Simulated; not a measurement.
## ZnO: symmetry broken, then relaxed

The calculation used DFT LDA, scalar-relativistic, plane waves, PAW. The runs took a 420 eV cutoff, a Γ-centred 12×12×6 mesh and Gaussian smearing (0.05 eV). No spin polarisation. Energies are free energies at this smearing, counted from the undisturbed cell; pressure is positive in compression.

Reference structure (relaxed at this level):

```
CELL_PARAMETERS angstrom
3.18723 0.00000 0.00000
-1.59362 2.76023 0.00000
0.00000 0.00000 5.15206
ATOMIC_POSITIONS crystal
Zn 0.33333 0.66667 0.00182
Zn 0.66667 0.33333 0.50182
O 0.33333 0.66667 0.38028
O 0.66667 0.33333 0.88028
```

The atoms are displaced (Å, in the unstrained cell):

| atom | ux | uy | uz |
| --- | --- | --- | --- |
| Zn1 | -0.288 | 0.072 | 0.043 |
| Zn2 | 0.865 | -0.215 | -0.128 |
| O3 | -0.288 | 0.072 | 0.043 |
| O4 | -0.288 | 0.072 | 0.043 |

Cell and atoms are then relaxed.

Does the relaxation return to the undisturbed structure?

Yes (up to a choice of domain or origin): same space group and volume, and an energy 0.0 meV/atom from it. The disturbance itself cost 1336.0 meV/atom. The final space group reads P6_3mc (tolerance 0.05 Å) and the volume changes by -0.02 %.

Final structure:

```
Zn O
1.0
     3.18655    0.00017    0.00003
    -1.59313    2.76022    0.00006
     0.00004    0.00013    5.15207
Zn O
2 2
Direct
  0.33336 0.66668 0.00184
  0.66663 0.33330 0.50183
  0.33332 0.66674 0.38026
  0.66669 0.33327 0.88027
```

The relaxation, step by step (energy from the first step; small jumps at an unchanged geometry come where the plane waves are selected anew for the new cell):

| step | ΔE (meV/atom) | largest force component (eV/Å) | pressure (GPa) |
| --- | --- | --- | --- |
| 1 | 0.0 | 26.099 | 42.34 |
| 2 | -823.1 | 9.893 | 15.13 |
| 3 | -1105.0 | 3.484 | 7.05 |
| 4 | -1195.0 | 0.918 | 3.35 |
| 5 | -1234.4 | 0.599 | -0.61 |
| 6 | -1273.1 | 0.621 | -3.51 |
| 7 | -1324.1 | 0.366 | -0.63 |
| 8 | -1336.0 | 0.007 | 0.00 |
| 9 | -1336.0 | 0.000 | -0.01 |
| 10 | -1336.0 | 0.000 | 0.01 |

Wall-clock times with 4 atoms in the input, where recorded: LDA single point (2 runs), 11 to 12 s each on 1 to 2 threads; LDA cell relaxation, 2.5 min on 2 threads. They ran on Arm Neoverse V1 or Intel Xeon 6975P-C (Granite Rapids). Launch command of the longest: `dft run input.yaml --threads 2 --pin off --max-ram 5120MiB --backend cpu --events-out ev --progress --plain --runs-dir out`. Each time covers all that its run computed. The hosts were shared, so the times are rough. The program was a development build.
